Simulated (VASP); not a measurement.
SnS2: band structure with LDA

The system is SnS2.

```
Sn S
1.0
     3.67585    0.00000    0.00000
    -1.83792    3.18338    0.00000
     0.00000    0.00000   12.33895
Sn S
2 4
Direct
  0.66667 0.33333 0.12501
  0.33333 0.66667 0.62501
  0.00000 0.00000 0.50659
  0.00000 0.00000 0.00659
  0.33333 0.66667 0.24340
  0.66667 0.33333 0.74340
```

Measurements of this composition are mostly on another form, of space group No. 164.

| Item | Value |
| --- | --- |
| Program | VASP 6.6.1 |
| Task | band structure |
| Functional | LDA |
| Potentials or basis | VASP PAW LDA potentials, release 64 (Sn_d, S) |
| Cutoff | 520 eV |
| k mesh | 8 × 8 × 4 |
| Occupations | gaussian, width 0.02 eV |
| Spin | no spin polarisation |
| Ladder | free |
| Further INCAR settings | ALGO = Fast; EDIFF = 1e-07 |

- Pressure: -2.3 GPa
- Largest force: 0.064 eV/Å
- Band gap on the k mesh: 1.24 eV, indirect (least direct gap 1.46 eV)
- Band gap along the path: 1.24 eV, indirect (least direct gap 1.46 eV)

Forces on the atoms (eV/Å):
```
Sn   0.000  0.000  0.001
Sn   0.000  0.000  0.001
S    0.000  0.000  0.062
S    0.000  0.000  0.062
S    0.000  0.000 -0.064
S    0.000  0.000 -0.064
```

Stress tensor (GPa, compression positive):
```
-2.60  0.00  0.00
 0.00 -2.60  0.00
 0.00  0.00 -1.70
```

Levels at the corners of the path, in eV from the valence-band top:
```csv
point,band 23,band 24,band 25,band 26,band 27,band 28,band 29,band 30
Γ,-0.22,-0.14,-0.14,-0.07,1.80,2.81,3.51,3.59
M,-0.73,-0.42,-0.31,-0.22,1.24,1.54,4.41,4.69
M,-0.73,-0.42,-0.31,-0.22,1.24,1.54,4.41,4.69
K,-1.05,-0.73,-0.73,-0.33,2.61,2.61,5.48,5.89
K,-1.05,-0.73,-0.73,-0.33,2.61,2.61,5.48,5.89
Γ,-0.22,-0.14,-0.14,-0.07,1.80,2.81,3.51,3.59
Γ,-0.22,-0.14,-0.14,-0.07,1.80,2.81,3.51,3.59
A,-0.18,-0.18,-0.18,-0.18,2.40,2.40,3.55,3.55
A,-0.18,-0.18,-0.18,-0.18,2.40,2.40,3.55,3.55
L,-0.61,-0.61,-0.32,-0.32,1.47,1.47,4.50,4.50
L,-0.61,-0.61,-0.32,-0.32,1.47,1.47,4.50,4.50
H,-0.69,-0.69,-0.69,-0.69,2.54,2.54,6.02,6.06
H,-0.69,-0.69,-0.69,-0.69,2.54,2.54,6.02,6.05
A,-0.18,-0.18,-0.18,-0.18,2.40,2.40,3.55,3.55
L,-0.61,-0.61,-0.32,-0.32,1.47,1.47,4.50,4.50
M,-0.73,-0.42,-0.31,-0.22,1.24,1.54,4.41,4.69
K,-1.05,-0.73,-0.73,-0.33,2.61,2.61,5.48,5.89
H,-0.69,-0.69,-0.69,-0.69,2.54,2.54,6.02,6.06
```

Run time: 2.9 min on 2 MPI ranks on Intel(R) Xeon(R) Platinum 8559C (Emerald Rapids), with other jobs on the host, peak memory 0.33 GiB a rank.

Caveat: spin-orbit coupling is left out, which moves the levels of the heavy elements.
